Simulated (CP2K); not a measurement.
Crystal: AgI.

```
CELL_PARAMETERS angstrom
4.57710 0.00000 0.00000
2.28855 3.96389 0.00000
2.28855 1.32130 3.73719
ATOMIC_POSITIONS crystal
I 0.75000 0.75000 0.75000
Ag 0.00000 0.00000 0.00000
```

Measurements of this composition are mostly on another form, of space group No. 229.

- Program: CP2K 2026.2
- Task: single point
- Functional: PBE
- Potentials or basis: POTENTIAL_UZH I GTH-PBE-q7, Ag GTH-PBE-q11; TZVP-MOLOPT-PBE-GTH basis
- Density cutoff: 6123 eV
- k mesh: 7 × 7 × 7
- Occupations: fermi-dirac, width 0.05 eV
- Spin: no spin polarisation

On this cell: pressure 2.9 GPa; largest force zero by symmetry; band gap on the k mesh 1.35 eV, direct.

The same run follows on a disturbed copy (atoms moved at random, drawn with an rms of 0.05 Å):

```
CELL_PARAMETERS angstrom
4.57710 0.00000 0.00000
2.28855 3.96389 0.00000
2.28855 1.32130 3.73719
ATOMIC_POSITIONS crystal
I 0.75007 0.75306 0.74668
Ag 0.00024 0.99459 0.99111
```

What changes?

The energy moves by +2.5 meV/atom; pressure 3.0 GPa; largest force 0.184 eV/Å; band gap on the k mesh 1.33 eV, direct.

Forces in eV/Å, atoms in the order of the input:
```
I   -0.114 -0.127 -0.070
Ag   0.114  0.127  0.069
```

Stress tensor (GPa, compression positive):
```
3.61 0.38 0.27
0.38 2.69 0.31
0.27 0.31 2.63
```

Caveats: spin-orbit coupling is left out, which moves the levels of the heavy elements; the basis of atomic orbitals isn't converged, which shifts pressures, moduli and gaps.

Of two timed runs behind this (PBE single point; inputs of 2 atoms), the shorter took 32 s of wall time and the longer 39 s, on one thread of Arm Neoverse V2. Launch command: `OMP_NUM_THREADS=1 cp2k.psmp -i agi_scf.inp -o agi_scf.out`. The hosts were shared with other jobs, which can slow a run.
